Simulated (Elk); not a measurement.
# CuI: equation of state with PBEsol

Crystal: CuI.

```xyz
4
Lattice="4.0902 0.0000 0.0000 0.0000 4.0902 0.0000 0.0000 0.0000 6.5515" Properties=species:S:1:pos:R:3 pbc="T T T"
I     0.0000    2.0451    4.8680
I     2.0451    0.0000    1.6835
Cu    0.0000    0.0000    0.0000
Cu    2.0451    2.0451    0.0000
```

Measurements of this composition are mostly on another form, of space group No. 216.

* Program: Elk 11.2.3 (patched build)
* Task: equation of state
* Functional: PBEsol
* Potentials or basis: APW+lo converged
* rgkmax: 10
* k mesh: 7 × 7 × 4
* Occupations: fermi-dirac, width 0.05 eV
* Spin: no spin polarisation

```yaml
Equilibrium_volume: 26.42 Å³/atom
Bulk_modulus_at_fixed_shape_and_positions: 50 GPa
Pressure_derivative_of_the_bulk_modulus: 5.3
```

Energy against volume, from the lowest point:
| volume (Å³/atom) | energy (meV/atom) |
| --- | --- |
| 25.757 | 2.66 |
| 26.305 | 0.00 |
| 26.853 | 0.98 |
| 27.401 | 5.19 |
| 27.949 | 12.21 |
| 28.497 | 21.69 |
| 29.045 | 33.33 |

All runs of the series together: 39 min on 4 threads of Arm Neoverse V1, with other jobs on the host.

Caveat: the cell was scaled at fixed shape and fractional positions, which overstates the stiffness of a crystal with free parameters, most of all of layers and chains; this functional lacks dispersion, which binds the layers, so the pressure and a relaxed spacing across them are unreliable; the run has no spin polarisation. The run has no spin-orbit coupling, so splittings on I are missing.
